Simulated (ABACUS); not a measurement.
# SrFeO3 (Pm-3m) in ABACUS: reference runs

How does SrFeO3 come out in PBEsol? The cell is run as given and disturbed.

Program: ABACUS 3.10.1. These are calculated values, not measurements. Logs are shortened: lines on timing, memory, paths and dates and some standing lists are left out, and cuts for length are marked.

### 1 The crystal as given

It takes space group Pm-3m (No. 221, cubic). Conventional cell: a = 3.829 Å, b = 3.829 Å, c = 3.829 Å, α = 90.00°, β = 90.00°, γ = 90.00°. Around Sr (site symmetry m-3m) lie 12 O at 2.71 Å. Around Fe (site symmetry m-3m) lie 6 O at 1.91 Å. Around O (site symmetry 4/mmm) lie 2 Fe at 1.91 Å.

The cell is a database's computed one.

### 2 Single point, PBEsol, collinear spin, ferromagnetic start

INPUT reads:

```
INPUT_PARAMETERS
suffix              SrFeO3
calculation         scf
basis_type          pw
pseudo_dir          ./
symmetry            1
dft_functional      pbesol
ecutwfc             90
pseudo_rcut         7
nspin               2
nbands              29
ks_solver           dav
smearing_method     fd
smearing_sigma      0.00367493
scf_thr             1e-08
scf_nmax            100
mixing_type         broyden
mixing_beta         0.4
cal_force           1
cal_stress          1
out_chg             1
out_pot             2
out_elf             1
```

STRU reads:

```
ATOMIC_SPECIES
Sr 87.6200 Sr.upf
Fe 55.8450 Fe.upf
O 15.9990 O.upf

LATTICE_CONSTANT
1.8897261246

LATTICE_VECTORS
3.8288137933 0.0000000000 0.0000000000
0.0000000000 3.8288137933 0.0000000000
0.0000000000 0.0000000000 3.8288137933

ATOMIC_POSITIONS
Direct

Sr
0.0
1
0.0000000000 0.0000000000 0.0000000000 1 1 1 mag 0

Fe
0.0
1
0.5000000000 0.5000000000 0.5000000000 1 1 1 mag 3

O
0.0
3
0.5000000000 0.5000000000 0.0000000000 1 1 1 mag 0
0.5000000000 0.0000000000 0.5000000000 1 1 1 mag 0
0.0000000000 0.5000000000 0.5000000000 1 1 1 mag 0
```

KPT reads:

```
K_POINTS
0
Gamma
7 7 7 0 0 0
```

Potentials or basis: PseudoDojo NC SR 0.4.1 PBEsol standard, plane waves.

Command:

```bash
$ OMP_NUM_THREADS=1 mpirun -np 4 abacus > log
```

running log:

```text
ABACUS v3.10.1

               Atomic-orbital Based Ab-initio Computation at UStc

 ------------------------------------------------------------------------------------

 READING GENERAL INFORMATION
                           global_out_dir = OUT.SrFeO3/
                           global_in_card = INPUT
                               pseudo_dir = ./
                              orbital_dir =
                                    DSIZE = 4
                                    GSIZE = 1

 READING UNITCELL INFORMATION
                                    ntype = 3
                  lattice constant (Bohr) = 1.88973
              lattice constant (Angstrom) = 1

 READING ATOM TYPE 1
                               atom label = Sr
                      L=0, number of zeta = 1
                      L=1, number of zeta = 1
                      L=2, number of zeta = 1
             number of atom for this type = 1
               magnetization of element 1 = 0

 READING ATOM TYPE 2
                               atom label = Fe
                      L=0, number of zeta = 1
                      L=1, number of zeta = 1
                      L=2, number of zeta = 1
             number of atom for this type = 1
               magnetization of element 2 = 3

 READING ATOM TYPE 3
                               atom label = O
                      L=0, number of zeta = 1
                      L=1, number of zeta = 1
                      L=2, number of zeta = 1
             number of atom for this type = 3
               magnetization of element 3 = 0

                        TOTAL ATOM NUMBER = 5
DIRECT COORDINATES
    atom                   x                   y                   z     mag                  vx                  vy                  vz
taud_Sr1            0.0000000000        0.0000000000        0.0000000000  0.0000        0.0000000000        0.0000000000        0.0000000000
taud_Fe1            0.5000000000        0.5000000000        0.5000000000  3.0000        0.0000000000        0.0000000000        0.0000000000
taud_O1            0.5000000000        0.5000000000        0.0000000000  0.0000        0.0000000000        0.0000000000        0.0000000000
taud_O2            0.5000000000        0.0000000000        0.5000000000  0.0000        0.0000000000        0.0000000000        0.0000000000
taud_O3            0.0000000000        0.5000000000        0.5000000000  0.0000        0.0000000000        0.0000000000        0.0000000000

                          Volume (Bohr^3) = 378.782
                             Volume (A^3) = 56.1296

 Lattice vectors: (Cartesian coordinate: in unit of a_0)
             +3.82881                  +0                  +0
                   +0            +3.82881                  +0
                   +0                  +0            +3.82881
 Reciprocal vectors: (Cartesian coordinate: in unit of 2 pi/a_0)
            +0.261177                  -0                  +0
                   -0           +0.261177                  -0
                   +0                  -0           +0.261177
[... 213 lines left out ...]
 projector 4 L=1
 projector 5 L=2
 projector 6 L=2
 O non-local projectors:
 projector 1 L=0
 projector 2 L=0
 projector 3 L=1
 projector 4 L=1
 projector 5 L=2
      TOTAL NUMBER OF NONLOCAL PROJECTORS = 75

 Init Non-Local PseudoPotential table :
 Init Non-Local-Pseudopotential done.

                                     npwx = 1379

 Make real space PAO into reciprocal space.
       max mesh points in Pseudopotential = 701
     dq(describe PAO in reciprocal space) = 0.01
                                    max q = 1143

 number of pseudo atomic orbitals for Sr is 3
WARNING: norm of atomic wavefunction # 3 of atomic type Sr is 0.96965, renormalized

 number of pseudo atomic orbitals for Fe is 4
WARNING: norm of atomic wavefunction # 3 of atomic type Fe is 0.999977, renormalized
WARNING: norm of atomic wavefunction # 4 of atomic type Fe is 0.996725, renormalized

 number of pseudo atomic orbitals for O is 2
WARNING: norm of atomic wavefunction # 2 of atomic type O is 0.999978, renormalized

 -------------------------------------------
 SELF-CONSISTENT
 -------------------------------------------
                                 init_chg = atomic

 PW ALGORITHM --------------- ION=   1  ELEC=   1--------------------------------
          total magnetism (Bohr mag/cell) = 3.69401
       absolute magnetism (Bohr mag/cell) = 3.72726
                        nelec for spin up = 23.847
                      nelec for spin down = 20.153
[... 193 lines left out ...]
 Density error is 2.53366110934e-09
                          Error Threshold = 1.10940323388e-10
----------------------------------------------------------
     Energy           Rydberg                 eV
----------------------------------------------------------
 E_KohnSham     -418.0287927279      -5687.5735091607
 E_KS(sigma->0) -418.0283133588      -5687.5669870096
 E_Harris       -418.0292143363      -5687.5792454368
 E_band         -26.0241085243       -354.0761613005
 E_one_elec     -189.6889500261      -2580.8505679924
 E_Hartree      119.6979448244       1628.5740885015
 E_xc           -76.6057558284       -1042.2747788636
 E_Ewald        -271.4310729596      -3693.0092065040
 E_entropy(-TS) -0.0009587382        -0.0130443022
 E_descf        0.0000000000         0.0000000000
 E_exx          0.0000000000         0.0000000000
 E_Fermi        0.8035860397         10.9333489729
----------------------------------------------------------

 charge density convergence is achieved
 final etot is -5687.5735092 eV
 EFERMI = 10.933348973 eV
The vacuum level is 11.114722914 eV

 STATE ENERGY(eV) AND OCCUPATIONS    NSPIN == 2
SPIN UP :
 1/20 kpoint (Cartesian) = 0.0000 0.0000 0.0000 (1365 pws)
       1       -79.0583     0.00291545
       2       -45.2831     0.00291545
       3       -45.2831     0.00291545
       4       -45.2831     0.00291545
       5       -21.8571     0.00291545
       6       -7.77967     0.00291545
[... 176 lines left out ...]
      28        18.7166    1.74098e-69
      29        19.0750    1.34121e-72

[... levels at 34 further k points ...]

------------------------------------------------------------------------------------------
 TOTAL-FORCE (eV/Angstrom)
------------------------------------------------------------------------------------------
                       Sr1         0.0000000000         0.0000000000         0.0000000000
                       Fe1         0.0000000000         0.0000000000         0.0000000000
                        O1         0.0000000000         0.0000000000         0.0000000000
                        O2         0.0000000000         0.0000000000         0.0000000000
                        O3         0.0000000000         0.0000000000         0.0000000000
------------------------------------------------------------------------------------------

----------------------------------------------------------------
 TOTAL-STRESS (KBAR)
----------------------------------------------------------------
       -42.9420663984         0.0000000000        -0.0000000000
        -0.0000000000       -42.9420663984         0.0000000000
         0.0000000000         0.0000000000       -42.9420663984
----------------------------------------------------------------
 TOTAL-PRESSURE: -42.942066 KBAR

 --------------------------------------------
 !FINAL_ETOT_IS -5687.5735091606948117 eV
 --------------------------------------------
```

Run time: 33 s. Hardware: 4 MPI ranks of Intel Xeon Platinum 8488C (Sapphire Rapids), shared host; peak memory 0.4 GiB.

Results:

```
Free energy            : -5687.5735 eV
Pressure               : -4.3 GPa
Band gap on the k mesh : none (metal or under the smearing width)
Net moment             : 3.75 μB per cell
Absolute moment        : 3.79 μB per cell
```

Caveat: a cell with one magnetic atom can't hold antiferromagnetic order, which such compounds often take; semilocal functionals often make such compounds metallic where correlation or magnetic order opens a gap, which also shifts bond lengths.

### 3 Single point, PBEsol, collinear spin, ferromagnetic start (atoms moved at random, drawn with an rms of 0.05 Å)

Changes to INPUT since step 2:

```diff
@@ -20,4 +20,2 @@
 cal_stress          1
-out_chg             1
-out_pot             2
-out_elf             1
+kpar                4
```

STRU reads:

```
ATOMIC_SPECIES
Sr 87.6200 Sr.upf
Fe 55.8450 Fe.upf
O 15.9990 O.upf

LATTICE_CONSTANT
1.8897261246

LATTICE_VECTORS
3.8288137933 0.0000000000 0.0000000000
0.0000000000 3.8288137933 0.0000000000
0.0000000000 0.0000000000 3.8288137933

ATOMIC_POSITIONS
Direct

Sr
0.0
1
0.0162240000 -0.0064260000 -0.0068800000 1 1 1 mag 0

Fe
0.0
1
0.5033720000 0.4948620000 0.5002650000 1 1 1 mag 3

O
0.0
3
0.5099460000 0.5052110000 -0.0151270000 1 1 1 mag 0
0.5166690000 0.0001680000 0.4908630000 1 1 1 mag 0
0.0206580000 0.5058890000 0.5052630000 1 1 1 mag 0
```

KPT is that of step 2.

Potentials or basis: PseudoDojo NC SR 0.4.1 PBEsol standard, plane waves.

Command:

```bash
$ OMP_NUM_THREADS=1 mpirun -np 4 abacus > log
```

Run time: 4.6 min. Hardware: 4 MPI ranks of Intel Xeon Platinum 8488C (Sapphire Rapids), shared host; peak memory 1.4 GiB.

It converged, with:

| Quantity | Value |
| --- | --- |
| Free energy | -5687.5330 eV |
| Pressure | -3.6 GPa |
| Largest force | 0.641 eV/Å |
| Band gap on the k mesh | none (metal or under the smearing width) |
| Net moment | 3.73 μB per cell |
| Absolute moment | 3.77 μB per cell |

Forces on the atoms (eV/Å):
```
Sr  -0.106  0.076  0.051
Fe   0.403  0.155 -0.254
O    0.130 -0.150  0.609
O    0.013  0.086 -0.081
O   -0.441 -0.165 -0.325
```

Stress tensor (GPa, compression positive):
```
-3.27  0.00  0.13
 0.00 -3.99  0.04
 0.13  0.04 -3.41
```

Levels at points of the mesh, in eV from the Fermi level:
Spin up:
```tsv
k point	band 21	band 22	band 23	band 24	band 25	band 26
(0.00, 0.00, 0.00)	-2.00	-1.95	-1.24	-1.21	-1.17	4.97
```
Spin down:
```csv
k point,band 16,band 17,band 18,band 19,band 20,band 21,band 22,band 23,band 24,band 25
"(0.00, 0.00, 0.00)",-1.72,-1.63,-1.23,-1.10,-1.08,-0.45,-0.38,-0.27,0.72,0.74
```

Caveat: a cell with one magnetic atom can't hold antiferromagnetic order, which such compounds often take; semilocal functionals often make such compounds metallic where correlation or magnetic order opens a gap, which also shifts bond lengths.
